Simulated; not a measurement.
# LiHg under pressure: fit and missing row

LiHg, Pm-3m, a = 3.258 Å. The structure is a COD entry; whether it is the stable form wasn't checked. The program: PBEsol, PAW, 420 eV, Γ-centred 12×12×12 mesh on 2 atoms, Gaussian smearing 0.10 eV; no spin polarisation. Cell and atoms are relaxed at each pressure, and no other structure is tried, so the rows at high pressure may lie past a change of phase.

```
V (Å³/atom) P (GPa)
          ?    89.96
     11.354    49.95
     12.898    25.00
     14.364    11.92
     15.942     4.00
     16.886     0.99
     17.292    -0.02
     17.753    -1.01
```

Take V0 = 17.292 Å³/atom, count pressures from its P0 = -0.02 GPa, fit the third-order Birch–Murnaghan form to the other rows, and predict the missing volume.

With the Eulerian strain f = ½[(V0/V)^(2/3) − 1] and y = (P − P0)/[3f(1 + 2f)^(5/2)], the form is the line y = B0 + 1.5 B0 (B0′ − 4) f. Rows (f, y): 0.16186, 51.0; 0.10793, 47.4; 0.06583, 44.4; 0.02784, 42.0; 0.00798, 40.6; -0.00869, 39.7. Means f = 0.06046, y = 44.183; Σ(Δf)² = 0.02116, ΣΔfΔy = 1.414; the slope is their ratio. y = 40.14 + 66.83 f GPa, so B0 = 40.1 GPa and B0′ = 4 + 2 × (66.83)/(3 × 40.14) = 5.11. P = 89.96 GPa is met at f = 0.21989 (y = 54.84), so V = V0 (1 + 2f)^(−3/2) = 10.009 Å³/atom. The run gave 10.026 Å³/atom, so the fit is 0.017 Å³/atom too low, 0.22 % of the span of the series, against an rms of 0.003 Å³/atom on the fitted rows. The row lies outside the fitted range. The points of y bend away from a line: a fourth-order term fitted to them gives P = 89.84 GPa at this row's volume (the line 89.29, the run 89.96). Also, this row ran on the mesh 16×16×16, its neighbour on 14×14×14, which can shift it a little.

The mesh isn't the same in all rows (12×12×12, 14×14×14, 16×16×16). Spin–orbit coupling is left out, which can shift energies with elements as heavy as these.

Cost: 8 of the runs behind this (inputs of 2 atoms) took 12 to 22 s of wall time each (median 14 s), on one thread (processor not recorded). Of these: PBEsol cell relaxation, 14 s. Launch command: `dft run input.yaml --threads 1 --pin off --max-ram 1331MiB --backend cpu --events-out ev --progress --plain --runs-dir out`. The program was a development build.
